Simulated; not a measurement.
A single-point calculation of a 12-atom cell of MgO2 (Pa-3) from a materials database with a plane-wave code, at the level r2SCAN. The geometry is the r2SCAN minimum.

```yaml
crystal:
  lattice:
    - [4.8339881445, 0.0, 0.0]
    - [0.0, 4.8339881445, 0.0]
    - [0.0, 0.0, 4.8339881445]
  atoms:
    - { symbol: Mg, position: [0.0, 0.5, 0.5] }
    - { symbol: Mg, position: [0.5, 0.5, 0.0] }
    - { symbol: Mg, position: [0.5, 0.0, 0.5] }
    - { symbol: Mg, position: [0.0, 0.0, 0.0] }
    - { symbol: O, position: [0.4111601957, 0.0888398043, 0.9111601957] }
    - { symbol: O, position: [0.0888398043, 0.9111601957, 0.4111601957] }
    - { symbol: O, position: [0.9111601957, 0.4111601957, 0.0888398043] }
    - { symbol: O, position: [0.5888398043, 0.5888398043, 0.5888398043] }
    - { symbol: O, position: [0.4111601957, 0.4111601957, 0.4111601957] }
    - { symbol: O, position: [0.0888398043, 0.5888398043, 0.9111601957] }
    - { symbol: O, position: [0.9111601957, 0.0888398043, 0.5888398043] }
    - { symbol: O, position: [0.5888398043, 0.9111601957, 0.0888398043] }
kpoints:
  mp_grid: { grid: [6, 6, 6] }
  band_path:
    path:
      - [0.0, 0.0, 0.0]
      - [0.0, 0.5, 0.0]
      - [0.5, 0.5, 0.0]
      - [0.5, 0.5, 0.5]
      - [0.5, 0.0, 0.0]
      - [-0.020833, 0.0, 0.0]
      - [0.229167, 0.234375, 0.234375]
      - [0.0, 0.4, 0.0]
    npoints: 1
hamiltonian:
  xc: r2scan
scf:
  occupations: { method: fixed }
  n_extra_bands: 7
output:
  forces: true
  stress: true
  eigenvalues: true
```

The output follows, shortened, with numbered blanks.
```
Pseudopotential: Mg, paw, valence charge 10, recommended cutoff 500 eV (meta_gga)
Pseudopotential: O, paw, valence charge 6, recommended cutoff 500 eV (meta_gga)
Functional definition: r2SCAN
Crystal: 12 atoms, lattice volume = 112.958 Å³
Basis set: ecut = 500 eV, 2897 PW (Γ)
Bands: 51, of which v1, the nominal top of the filled ones, is band 44 counted from 1 (43 counted from 0)
Symmetry: 24 space group operations
Space group: Pa-3 (ITA 205)
k-points: 24 of 216
SCF converged after 6 iterations
Free energy (F): -12255.933583 eV
[1]
--- Stress (GPa, compression-positive) ---
[2]
--- Band table (eV; the first three rows and the last of 24) ---
[3]
```

The rows of the band table are 0: (0, 0, 0) = Γ, 1: (0, 0, 1/6), 2: (0, 0, 1/3), 23: (-1/2, -1/2, -1/2) = R.

Task: Fill in the blanks. They hold the Fermi energy and the band table, the stress.

Result:
```
[1]
Fermi energy:    6.584110 eV
[2]
        0.018577       0.000000       0.000000
        0.000000       0.018577       0.000000
        0.000000       0.000000       0.018577
  P = ⅓ Tr σ = 0.0186 GPa (0.186 kbar)
[3]
  k-point 0: bands = […, 4.6996, 6.0961, 6.0961, 6.0961, 6.5841, 6.5841, 11.9604, 11.9604, 11.9604, 11.9820, …]
  k-point 1: bands = […, 4.9343, 6.0725, 6.0860, 6.1698, 6.4964, 6.5756, 11.6982, 11.8395, 11.9182, 11.9536, …]
  k-point 2: bands = […, 5.3695, 5.9941, 6.0136, 6.2126, 6.3231, 6.5403, 11.3822, 11.5704, 11.8430, 11.8832, …]
  k-point 23: bands = […, 5.8697, 5.8697, 6.0358, 6.0358, 6.0358, 6.0358, 11.8935, 11.8935, 11.8935, 11.8935, …]
```
Only the leading digits can be foreseen; the rest is this run's record.

It took 2.2 s on 1 × NVIDIA H100 80GB HBM3 with 2 threads of AMD EPYC 7R13 Processor (Zen 3) (shared host), load about 1.7 per core; peak host memory 1.3 GiB.

Calculated for a static, non-magnetic cell.
